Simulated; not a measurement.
**TiO2 (Rutile): band edges up the ladder**

Aim: the band edges of TiO2 (Rutile) at several levels of theory, all at one geometry, and what each level costs.

Computed with an electronic-structure code (DFT PBE, scalar-relativistic, plane waves, PAW, unless a step's input says otherwise).

That is the level of the relaxation; later steps name their own.

1 further run of the same task is left out (set aside as unsound or not needed).

**What was measured.**

From “Shallow Valence Band of Rutile GeO2 and P-type Doping”, 2020, arxiv:2011.08928, for a bulk crystal of TiO2 at 1.6 K: band gap 3.03 eV (direct).

The results are compared with them further down.

### 1 Starting point

It takes space group P4_2/mnm (No. 136, tetragonal). Conventional cell: a = 4.643 Å, b = 4.643 Å, c = 2.964 Å, α = 90.00°, β = 90.00°, γ = 90.00°. Ti (site symmetry mmm) is surrounded by 6 O at 1.96 to 2.00 Å. O (site symmetry m2m) has 3 Ti at 1.96 to 2.00 Å as nearest neighbours.

As a file:

```cif
data_structure
_symmetry_space_group_name_H-M 'P4_2/mnm'
_symmetry_Int_Tables_number 136
_cell_length_a 4.6433
_cell_length_b 4.6433
_cell_length_c 2.9639
_cell_angle_alpha 90.000
_cell_angle_beta 90.000
_cell_angle_gamma 90.000
_cell_volume 63.90
loop_
_atom_site_label
_atom_site_type_symbol
_atom_site_symmetry_multiplicity
_atom_site_Wyckoff_symbol
_atom_site_fract_x
_atom_site_fract_y
_atom_site_fract_z
_atom_site_occupancy
Ti1 Ti 2 a 0.00000 0.00000 0.00000 1
O1 O 4 f 0.30513 0.30513 0.00000 1
```

It is the result of an earlier relaxation at this level (volume 10.65 Å³/atom; gap on the mesh: 1.86 eV).

### 2 Band edges over the whole zone

Input file input.yaml:

```yaml
crystal:
  lattice:
    - [4.6432750094, 0.0, 0.0]
    - [0.0, 4.6432750094, 0.0]
    - [0.0, 0.0, 2.963882025]
  atoms:
    - { symbol: Ti, position: [0.0, 0.0, 0.0] }
    - { symbol: Ti, position: [0.5, 0.5, 0.5] }
    - { symbol: O, position: [0.3051282522, 0.3051282522, 0.0] }
    - { symbol: O, position: [0.1948717478, 0.8051282522, 0.5] }
    - { symbol: O, position: [0.6948717478, 0.6948717478, 0.0] }
    - { symbol: O, position: [0.8051282522, 0.1948717478, 0.5] }
basis:
  ecutwfc: 420
kpoints:
  mp_grid: { grid: [6, 6, 10] }
  band_path: { path: [VBM, CBM], npoints: 2 }
hamiltonian:
  xc: pbe
scf:
  occupations: { method: gaussian, width: 0.02 }
output:
  forces: true
  stress: true
  eigenvalues: true
```

Launch:

```
> dft run input.yaml --threads 2 --pin off --max-ram 5120MiB --backend cpu --events-out ev --progress --plain --runs-dir out
```

What it wrote, shortened:

```text
Warning: RAYON_NUM_THREADS=2 ignored (pool sized by the plan → 2); use --threads N
[...]
Pseudopotentials: kind: paw
Pseudopotential: Ti, paw, valence charge 12, recommended cutoff 420 eV (normal), Ti.paw
Pseudopotential: O, paw, valence charge 6, recommended cutoff 420 eV (normal), O.paw
Functional definition: PBE
[...]
Crystal: 6 atoms, lattice volume = 63.901 Å³
Basis set: ecut = 420 eV, 1241 PW (Γ), exchange–correlation on 64×64×40 points (8 copies of the dense FFT grid, shifted against one another)
Bands: 30, of which v1, the nominal top of the filled ones, is band 24 counted from 1 (23 counted from 0)
Symmetry: 16 space group operations
Space group: P42/mnm (ITA 136), of the structure as read, at distance tolerance 4.0e-5 Å
k-points: 60 of 360
[...]
SCF iter   1: F=—  HF=-7277.304127 eV  |F-HF|=—  |Δ(HF+E_count)|=         —  Δρ=2.29e-3  dr2=2.21e-3  ethr=1.77e-3  ⟨swp⟩=5.6  Hψ=7350  notcnv=0
[...]
SCF iter   6: F=-7277.305224 eV  HF=-7277.305224 eV  |F-HF|=3.16e-8  |Δ(HF+E_count)|=   7.58e-7  Δρ=8.31e-6  dr2=7.04e-8  ethr=2.08e-10  ⟨swp⟩=6.1  Hψ=8163  notcnv=0
[...]
NSCF: frozen V_eff on 40 k-points
NSCF: frozen V_eff on 40 k-points
NSCF: frozen V_eff on 40 k-points
NSCF: frozen V_eff on 40 k-points
NSCF: frozen V_eff on 20 k-points
NSCF: frozen V_eff on 18 k-points
NSCF: frozen V_eff on 10 k-points
NSCF: frozen V_eff on 5 k-points
NSCF: frozen V_eff on 5 k-points
NSCF: frozen V_eff on 5 k-points
NSCF: frozen V_eff on 3 k-points
SCF converged after 6 iterations
Free energy (F): -7277.305224 eV
[...]
E sigma→0 (E₀):  -7277.305224 eV
Fermi energy:    9.691196 eV
[...]
--- Forces (eV/Å), atoms counted from 1 ---
  atom   1  Ti     0.00000000    -0.00000000     0.00000000
  atom   2  Ti     0.00000000     0.00000000     0.00000000
  atom   3  O      0.00005287     0.00005287     0.00000000
  atom   4  O     -0.00005287     0.00005287     0.00000000
  atom   5  O     -0.00005287    -0.00005287     0.00000000
  atom   6  O      0.00005287    -0.00005287     0.00000000
[...]
--- Stress (GPa, compression-positive) ---
        0.016530       0.000000       0.000000
        0.000000       0.016530       0.000000
        0.000000       0.000000       0.001769
  P = ⅓ Tr σ = 0.0116 GPa (0.116 kbar)
--- Band table (eV; the first three rows and the last of 60) ---
[...]
```

Wall time 8.6 s (2 threads of Arm Neoverse V1, shared host); peak memory 0.38 GiB.

### 3 The run at PBE

Edit input.yaml of step 2 so:

```diff
@@ -16,3 +16,11 @@
   mp_grid: { grid: [6, 6, 10] }
-  band_path: { path: [VBM, CBM], npoints: 2 }
+  band_path:
+    path:
+      - [0.0, 0.0, 0.0]
+      - [0.0, 0.5, 0.0]
+      - [0.5, 0.5, 0.0]
+      - [0.0, 0.0, 0.5]
+      - [0.0, 0.5, 0.5]
+      - [0.5, 0.5, 0.5]
+    npoints: 1
 hamiltonian:
@@ -21,2 +29,3 @@
   occupations: { method: gaussian, width: 0.02 }
+  n_extra_bands: 6
 output:
@@ -25 +34,5 @@
   eigenvalues: true
+  write_density: true
+  write_potential: true
+  elf: true
+  volumetric_format: npy
```

Launch:

```
> dft run input.yaml --threads 2 --pin off --max-ram 5120MiB --backend cpu --events-out ev --progress --plain --runs-dir out
```

What it wrote:

```text
Warning: RAYON_NUM_THREADS=2 ignored (pool sized by the plan → 2); use --threads N
scf.n_extra_bands = 6 over 24 filled bands (N_el = 48.0): the run solves 30 bands
Engine: dft, aarch64-unknown-linux-gnu
[... 4 set-up lines as earlier in the session ...]
  parameter kappa = 0.804
  parameter beta = 0.06672455060314922
  exchange = pbe_x(kappa = kappa, mu = beta*pi^2/3)
  correlation = pbe_c(beta = beta)
Crystal: 6 atoms, lattice volume = 63.901 Å³
Basis set: ecut = 420 eV, 1241 PW (Γ), exchange–correlation on 64×64×40 points (8 copies of the dense FFT grid, shifted against one another)
Bands: 30, of which v1, the nominal top of the filled ones, is band 24 counted from 1 (23 counted from 0)
[... 2 set-up lines as earlier in the session ...]
k-points: 60 of 360
Non-local potential: Ti, projectors of the file, l = 0: 3, l = 1: 2, l = 2: 3, l = 3: 1
Non-local potential: O, projectors of the file, l = 0: 2, l = 1: 2, l = 2: 1
PAW form: soft (Blöchl's): semilocal exchange-correlation on the pseudo side does not see the compensation charge
PAW one-centre angular grid: Ti, 590 points (default); XC on 64 Gauss nodes
PAW one-centre angular grid: O, 110 points (default); XC on 64 Gauss nodes
Initial density: superposition of atomic densities (neutral atoms: chi_scale 0, normalization atom), corrected by the library's trained network
Initial wavefunctions: pseudopotential atomic-orbital guess
Functional: x = pbe(κ = 0.804, μ = 0.2195149727645171), c = pbe(β = 0.06672455060314922)
SCF iter   1: F=—  HF=-7277.304127 eV  |F-HF|=—  |Δ(HF+E_count)|=         —  Δρ=2.29e-3  dr2=2.21e-3  ethr=1.77e-3  ⟨swp⟩=5.6  Hψ=7350  notcnv=0
preconditioner: auto → Resta (q_TF=auto, 2.601 Å⁻¹)  ε∞=9.0  [insulator: Δε(μ)=1.837 eV  Ē_g=9.289 eV  σ=0.020 eV  W_gap=1.00  n_scr=18 (ndim 8)  ℏωp=26.3 eV  f_vac=0.021  D(μ)=0.00/eV (n_scr^D=0)  ε∞_Penn≈9.0]
SCF iter   2: F=—  HF=-7277.304814 eV  |F-HF|=—  |Δ(HF+E_count)|=   6.87e-4  Δρ=1.41e-3  dr2=7.17e-4  ethr=4.60e-6  ⟨swp⟩=2.6  Hψ=3680  notcnv=0  defer=91
SCF iter   3: F=—  HF=-7277.304997 eV  |F-HF|=—  |Δ(HF+E_count)|=   1.83e-4  Δρ=6.82e-4  dr2=1.50e-4  ethr=1.49e-6  ⟨swp⟩=2.0  Hψ=2692  notcnv=0  defer=91
SCF iter   4: F=—  HF=-7277.305172 eV  |F-HF|=—  |Δ(HF+E_count)|=   1.76e-4  Δρ=2.44e-4  dr2=2.51e-5  ethr=3.12e-7  ⟨swp⟩=2.6  Hψ=2838  notcnv=0  defer=91
SCF iter   5: F=—  HF=-7277.305223 eV  |F-HF|=—  |Δ(HF+E_count)|=   5.09e-5  Δρ=4.84e-5  dr2=1.50e-6  ethr=5.23e-8  ⟨swp⟩=2.0  Hψ=2473  notcnv=0  defer=91
SCF iter   6: F=-7277.305224 eV  HF=-7277.305224 eV  |F-HF|=3.16e-8  |Δ(HF+E_count)|=   7.58e-7  Δρ=8.31e-6  dr2=7.04e-8  ethr=2.08e-10  ⟨swp⟩=9.3  Hψ=12155  notcnv=0
SCF 1 converged in 6 iterations: F = -7277.305224 eV  dr2 = 7.04e-8
NSCF: frozen V_eff on 6 k-points
SCF converged after 6 iterations
Free energy (F): -7277.305224 eV
Harris-Foulkes:  -7277.305224 eV  (|F-HF|=3.16e-8)
Internal energy: -7277.305224 eV  (E = F + TS)
E sigma→0 (E₀):  -7277.305224 eV
Fermi energy:    9.691196 eV
--- Per-component energies (eV) ---
  E_band       = -406.869290
  E_kinetic    = 1244.040289
  E_local      = -3130.408097  (includes V_loc(G=0)·N_el)
  E_nonlocal   = 196.262377
  E_hartree    = 1190.695181
  E_xc         = -492.100573
  E_vxc        = -623.173008  (∫ρ·V_xc dr)
  E_paw        = -2721.454301  (= ΣΔE_a)
  E_vpaw       = -474.981314  (= ΣTr[D̂ρ^β])
  E_aug_tail   = 0.010243  (compensation charges beyond the density's cutoff)
  E_ewald      = -3564.350344
  E_smearing   = -0.000000  (= −TS)
  E_closure    = 0.000000  (closes the sum)
  Σ components = -7277.305224   (vs F -7277.305224, Δ=0.00e0)
--- Forces (eV/Å), atoms counted from 1 ---
  atom   1  Ti     0.00000000    -0.00000000     0.00000000
  atom   2  Ti     0.00000000     0.00000000     0.00000000
  atom   3  O      0.00005227     0.00005227     0.00000000
  atom   4  O     -0.00005227     0.00005227     0.00000000
  atom   5  O     -0.00005227    -0.00005227     0.00000000
  atom   6  O      0.00005227    -0.00005227     0.00000000
  max |Σ_I F_I| component: 4.45e-18 eV/Å
--- Stress (GPa, compression-positive) ---
        0.016529       0.000000       0.000000
        0.000000       0.016529       0.000000
        0.000000       0.000000       0.001775
  P = ⅓ Tr σ = 0.0116 GPa (0.116 kbar)
--- Band table (eV; the first three rows and the last of 60) ---
  k-point 0: bands = ["-48.1378", "-48.1230", "-24.4355", "-24.4355", "-24.2843", "-24.2843", "-24.2429", "-24.2125", "-9.3141", "-8.1843", "-7.4966", "-7.4966", "3.1222", "3.5573", "4.0269", "5.0559", "5.0559", "6.2578", "6.2578", "6.8792", "8.1003", "8.3345", "8.3345", "8.7614", "10.6210", "10.9057", "11.1740", "11.2499", "11.2499", "13.0013"]
  k-point 1: bands = ["-48.1337", "-48.1196", "-24.4248", "-24.4248", "-24.2847", "-24.2822", "-24.2822", "-24.2564", "-9.2121", "-8.1259", "-7.5437", "-7.5437", "3.2669", "3.6668", "4.1404", "4.9293", "4.9293", "6.4737", "6.4737", "6.5729", "7.6809", "8.1376", "8.1376", "8.7242", "10.8694", "11.0030", "11.1017", "11.3743", "11.3743", "13.1547"]
  k-point 2: bands = ["-48.1229", "-48.1109", "-24.3961", "-24.3961", "-24.3928", "-24.3699", "-24.2776", "-24.2776", "-8.9335", "-7.9820", "-7.6667", "-7.6667", "3.6617", "3.9559", "4.4755", "4.7774", "4.7774", "5.8890", "6.8131", "6.8591", "6.8591", "7.6346", "7.6346", "8.5435", "10.9797", "11.1898", "11.3359", "11.6764", "11.6764", "12.9292"]
  k-point 59: bands = ["-48.0911", "-48.0911", "-24.6610", "-24.6610", "-24.3011", "-24.3011", "-24.2873", "-24.2873", "-8.0710", "-8.0710", "-7.7862", "-7.7862", "4.2019", "4.2019", "4.3035", "4.3035", "5.3276", "5.3276", "6.0561", "6.0561", "7.5536", "7.5536", "8.0953", "8.0953", "11.3172", "11.3172", "11.9311", "11.9311", "11.9664", "11.9664"]
```

Run time: 4.8 s. Hardware: 2 threads of Arm Neoverse V1, shared host; peak memory 0.38 GiB.

Levels at named points, in eV from the top of the last band filled by count:

```
point  band 22  band 23  band 24  band 25  band 26  band 27
    Γ    -0.43    -0.43     0.00     1.86     2.14     2.41
    X    -1.55    -0.71    -0.71     2.50     2.50     2.97
    M    -1.24    -1.03    -1.03     1.89     1.89     2.51
    Z    -2.22    -1.40    -1.40     2.90     2.90     3.16
    R    -1.98    -0.98    -0.98     1.90     1.90     3.18
    A    -1.21    -0.67    -0.67     2.56     2.56     3.17
```

### 4 Levels with r2SCAN

Edit input.yaml of step 3 so:

```diff
@@ -13,3 +13,3 @@
 basis:
-  ecutwfc: 420
+  ecutwfc: 500
 kpoints:
@@ -26,3 +26,3 @@
 hamiltonian:
-  xc: pbe
+  xc: r2scan
 scf:
@@ -34,5 +34 @@
   eigenvalues: true
-  write_density: true
-  write_potential: true
-  elf: true
-  volumetric_format: npy
```

Launch:

```
> dft run input.yaml --threads 2 --pin off --max-ram 5120MiB --backend cpu --events-out ev --progress --plain --runs-dir out
```

What it wrote, shortened:

```text
Warning: RAYON_NUM_THREADS=2 ignored (pool sized by the plan → 2); use --threads N
scf.n_extra_bands = 6 over 24 filled bands (N_el = 48.0): the run solves 30 bands
[...]
[... 1 set-up line as earlier in the session ...]
Pseudopotential: Ti, paw, valence charge 12, recommended cutoff 500 eV (meta_gga), Ti.paw
Pseudopotential: O, paw, valence charge 6, recommended cutoff 500 eV (meta_gga), O.paw
Functional definition: r2SCAN
[...]
Crystal: 6 atoms, lattice volume = 63.901 Å³
Basis set: ecut = 500 eV, 1623 PW (Γ), exchange–correlation on 144×144×96 points (64 copies of the dense FFT grid, shifted against one another)
Bands: 30, of which v1, the nominal top of the filled ones, is band 24 counted from 1 (23 counted from 0)
[... 2 set-up lines as earlier in the session ...]
k-points: 60 of 360
[...]
SCF iter   8: F=-7292.553299 eV  HF=-7292.553299 eV  |F-HF|=5.04e-9  |Δ(HF+E_count)|=   3.38e-8  Δρ=3.37e-6  dr2=8.42e-9  dr2_τ=1.04e-10  ethr=2.08e-10  ⟨swp⟩=9.1  Hψ=7087  notcnv=0
[...]
NSCF: frozen V_eff on 6 k-points
SCF converged after 8 iterations
Free energy (F): -7292.553299 eV
[...]
E sigma→0 (E₀):  -7292.553299 eV
Fermi energy:    9.527294 eV
[...]
--- Forces (eV/Å), atoms counted from 1 ---
  atom   1  Ti     0.00000000    -0.00000000     0.00000000
  atom   2  Ti     0.00000000     0.00000000     0.00000000
  atom   3  O      0.03931632     0.03931632     0.00000000
  atom   4  O     -0.03931632     0.03931632     0.00000000
  atom   5  O     -0.03931632    -0.03931632     0.00000000
  atom   6  O      0.03931632    -0.03931632     0.00000000
[...]
--- Stress (GPa, compression-positive) ---
       -5.305091       0.000000       0.000000
        0.000000      -5.305091       0.000000
        0.000000       0.000000      -5.004124
  P = ⅓ Tr σ = -5.2048 GPa (-52.048 kbar)
--- Band table (eV; the first three rows and the last of 60) ---
[...]
```

Wall time 12 s (2 threads of Arm Neoverse V1, shared host); peak memory 0.54 GiB.

Levels at named points, in eV from the top of the last band filled by count:

```
point  band 22  band 23  band 24  band 25  band 26  band 27
    Γ    -0.46    -0.46     0.00     2.19     2.50     2.74
    X    -1.61    -0.74    -0.74     2.84     2.84     3.30
    M    -1.31    -1.08    -1.08     2.22     2.22     2.84
    Z    -2.26    -1.45    -1.45     3.22     3.22     3.52
    R    -2.02    -1.03    -1.03     2.24     2.24     3.54
    A    -1.24    -0.70    -0.70     2.88     2.88     3.50
```

### 5 The ladder

```
 level  k mesh  gap (eV)  least direct gap (eV)  top at  bottom at  CPU time (s)
   PBE  6×6×10      1.86                   1.86       Γ          Γ           9.3
r2SCAN  6×6×10      2.19                   2.19       Γ          Γ            23
```

Gaps are by band count over the mesh and the named points; a gap of 0 means that the bands overlap or touch.

### 6 Outcome

| quantity | value |
| --- | --- |
| gap, PBE | 1.86 eV, direct |
| gap, r2SCAN | 2.19 eV, direct |

What this shows: The gap runs from 1.86 eV (PBE) to 2.19 eV (r2SCAN). Against the measured gap of TiO2, 3.03 eV (direct; 1.6 K; quoted in “Shallow Valence Band of Rutile GeO2 and P-type Doping”, 2020, arxiv:2011.08928), the calculated 2.19 eV is off by -0.84 eV. 3 values of this kind are on record in papers (3.02 to 3.05 eV); this one was drawn at random among those near their median. That is r2SCAN, the nearest rung, at the geometry relaxed with PBE, without temperature or excitons.

The gaps are Kohn-Sham values of a semilocal functional, not quasiparticle or optical gaps. Such gaps usually fall short of the measured ones.
